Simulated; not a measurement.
## Cs2LiInCl6: do energies and stresses tell the same story?

Computed with an electronic-structure code, DFT PBE, scalar-relativistic, plane waves, PAW.

Plane waves to 420 eV, a k mesh through Γ of 4×4×4 on the computed 10-atom cell and Gaussian smearing (0.02 eV); no spin polarisation.

Relaxed cell: Fm-3m, a = 10.494 Å, b = 10.494 Å, c = 10.494 Å, α = 90.00°, β = 90.00°, γ = 90.00°, 10 atoms in the primitive cell. Whether it is the stable form of this composition wasn't checked.

Energies at zero smearing and pressures from the stress tensor, at volumes with shape and atoms relaxed:
| V (Å³/atom) | E − E(first) (meV/atom) | P (GPa) |
| --- | --- | --- |
| 25.421 | 0.00 | 3.533 |
| 26.287 | -15.87 | 2.374 |
| 27.154 | -26.04 | 1.421 |
| 28.021 | -31.52 | 0.638 |
| 28.887 | -33.16 | -0.008 |
| 29.754 | -31.64 | -0.536 |
| 30.621 | -27.54 | -0.967 |
| 31.776 | -18.87 | -1.420 |

Problem. Check P = −dE/dV between neighbouring volumes, and get the bulk modulus from the pressures alone.

Solution. With 1 eV/Å³ = 160.2 GPa:
```json
{"middle V (Å³/atom)": "25.854", "−ΔE/ΔV (GPa)": "2.934", "mean P (GPa)": "2.953"}
{"middle V (Å³/atom)": "26.721", "−ΔE/ΔV (GPa)": "1.880", "mean P (GPa)": "1.898"}
{"middle V (Å³/atom)": "27.587", "−ΔE/ΔV (GPa)": "1.014", "mean P (GPa)": "1.029"}
{"middle V (Å³/atom)": "28.454", "−ΔE/ΔV (GPa)": "0.303", "mean P (GPa)": "0.315"}
{"middle V (Å³/atom)": "29.321", "−ΔE/ΔV (GPa)": "-0.281", "mean P (GPa)": "-0.272"}
{"middle V (Å³/atom)": "30.187", "−ΔE/ΔV (GPa)": "-0.758", "mean P (GPa)": "-0.751"}
{"middle V (Å³/atom)": "31.198", "−ΔE/ΔV (GPa)": "-1.203", "mean P (GPa)": "-1.193"}
```

The two differ by 0.020 GPa at most. The mean of two end pressures misses the average over a step by about ΔV² P″/12, up to 0.018 GPa here; with that taken off 0.002 GPa remains. Around V = 28.887 Å³/atom, the two neighbours give B = −V ΔP/ΔV = 28.887 × 1.174 / 1.733 = 19.6 GPa, against B0 = 19.4 GPa from the Birch–Murnaghan fit of the energies.

Cost: 9 runs of about 9.1 core-minutes in all, on AMD EPYC (Zen 3) (shared hosts).